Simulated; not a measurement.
# TiPbO3 (P4mm): convergence test of the k-point mesh from a Python script

How fine a k-point mesh does TiPbO3 (P4mm) need? A script is to give a convergence test of the k-point mesh; the system is TiPbO3 (P4mm).

Computed with an electronic-structure code, driven from Python. Level of theory: DFT PBE, plane waves, PAW.

## Step 1: Starting point

It takes space group P4mm (No. 99, tetragonal). Conventional cell: a = 3.899 Å, b = 3.899 Å, c = 4.150 Å, α = 90.00°, β = 90.00°, γ = 90.00°. Around Ti (site symmetry 4mm) lie 5 O at 1.76 to 1.98 Å. Pb (site symmetry 4mm) is surrounded by 8 O at 2.52 to 2.80 Å. O (site symmetry 4mm) has 1 Ti at 1.76 Å as nearest neighbours. O (site symmetry 2mm) is surrounded by 2 Ti at 1.98 Å and 2 Pb at 2.52 Å.

No structure file is read: the coordinates are typed or built in the script.

## Step 2: The code

Input file tipbo3.py:

```python
"""k-point test for TiPbO3."""

import warnings

import dft as az

FUNCTIONAL = "PBE"
FILLING = "fixed"

warnings.simplefilter("ignore", az.DeckWarning)

tipbo3 = (
    az.Lattice.from_parameters(3.8992, 3.8992, 4.1499, alpha=90, beta=90, gamma=90)
    .space_group(99, hermann_mauguin="P4mm")
    .atom("Ti", (0.5, 0.5, 0.5382))
    .atom("Pb", (0.0, 0.0, 0.0))
    .atom("O", (0.5, 0.5, 0.113))
    .atom("O", (0.5, 0.0, 0.615))
)

base = tipbo3.calculation()
base = base.functional(FUNCTIONAL)
base = base.occupations(FILLING)
base = base.forces().stress()

rows = []
for value in [0.8, 0.6, 0.5, 0.4, 0.33]:
    data = base.kpoints(spacing=value).run(threads=1, pin="off").report
    rows.append((value, data["free_energy_ev"] / len(data["lattice"]["sites"]), data["n_iterations"], sum(data["stress_gpa"][i][i] for i in range(3)) / 3, max(abs(f) for row in data["forces_ev_ang"] for f in row), data["n_kpoints"]))

print("spacing (1/A)   F/atom (eV)    iterations       P (GPa)  max component (eV/A)      k-points")
for row in rows:
    print(f"{str(row[0]):>12s}  {row[1]:12.5f}  {row[2]:12d}  {row[3]:12.3f}  {row[4]:20.4f}  {row[5]:12d}")

# differences from the last row
for row in rows[:-1]:
    shift = 1000 * (row[1] - rows[-1][1])
    print(f"{row[0]}: {shift:+.2f} meV/atom" + ("  (within 1 meV)" if abs(shift) < 1 else ""))
```

## Step 3: What the engine is handed

The engine receives this input (first run):

```yaml
crystal:
  lattice:
    a: 3.8992
    b: 3.8992
    c: 4.1499
    alpha: 90.0
    beta: 90.0
    gamma: 90.0
  space_group: 99
  setting:
    hermann_mauguin: P4mm
  atoms:
    - { symbol: Ti, position: [0.5, 0.5, 0.5382] }
    - { symbol: Pb, position: [0.0, 0.0, 0.0] }
    - { symbol: O, position: [0.5, 0.5, 0.113] }
    - { symbol: O, position: [0.5, 0.0, 0.615] }
kpoints:
  mp_grid:
    kspacing: 0.8
hamiltonian:
  xc: pbe
scf:
  occupations:
    method: fixed
output:
  forces: true
  stress: true
```

## Step 4: The run

On the command line:

```console
python tipbo3.py
```

What it wrote:

```text
spacing (1/A)   F/atom (eV)    iterations       P (GPa)  max component (eV/A)      k-points
         0.8   -3222.47216             7         5.593                0.1887             6
         0.6   -3222.48961             7         5.189                0.2769             6
         0.5   -3222.48876             7         5.283                0.2768            18
         0.4   -3222.48925             7         5.265                0.2758            18
        0.33   -3222.48972             7         5.251                0.2816            18
0.8: +17.55 meV/atom
0.6: +0.10 meV/atom  (within 1 meV)
0.5: +0.96 meV/atom  (within 1 meV)
0.4: +0.46 meV/atom  (within 1 meV)
```

Run time: 12 s. Hardware: 1 thread of Arm Neoverse V1, shared host; peak memory 0.41 GiB.

## Step 5: What changed from run to run

The engine's inputs for some of the other runs:

Run 3, against run 1:

```diff
@@ -19 +19 @@
-    kspacing: 0.8
+    kspacing: 0.5
```

Run 4, against run 1:

```diff
@@ -19 +19 @@
-    kspacing: 0.8
+    kspacing: 0.4
```

Run 5, against run 1:

```diff
@@ -19 +19 @@
-    kspacing: 0.8
+    kspacing: 0.33
```

## Step 6: What each run gave

From the records of these 5 runs:

```tsv
run	k spacing	energy from run 5 (meV/atom)	pressure (GPa)	gap on the mesh (eV)	SCF cycles	CPU time (s)
1	0.8	17.55	5.59	2.15	7	1.4
2	0.6	0.10	5.19	2.47	7	1.2
3	0.5	0.96	5.28	1.77	7	2.8
4	0.4	0.46	5.26	2.08	7	3.1
5	0.33	0.00	5.25	2.08	7	3.2
```

## Step 7: Summary of results

| quantity | value |
| --- | --- |
| runs compared | 5 |
| last run but one, from the last | +0.46 meV/atom |
| within 5 meV/atom of the last run from | 0.6 |

What this shows: From a spacing of 0.6 (3×3×3) on it stays within 1 meV an atom of the value at a spacing of 0.33 (5×5×5); the first row (a spacing of 0.8 (3×3×2)) is off by 17.6 meV and the last but one by 0.46 meV. It goes up and down, since the sum over k-points isn't variational. The pressure moves from 5.59 to 5.25 GPa. What to keep in mind:
- The run is spin-unpolarised.
- Pressure is positive in compression.
- Spin-orbit coupling, which matters for elements this heavy, is left out.
- At these settings the cell as given stands under about 5 GPa, so it isn't at this functional's equilibrium volume.
- Shifts are counted from the finest mesh, which is itself no proven limit.
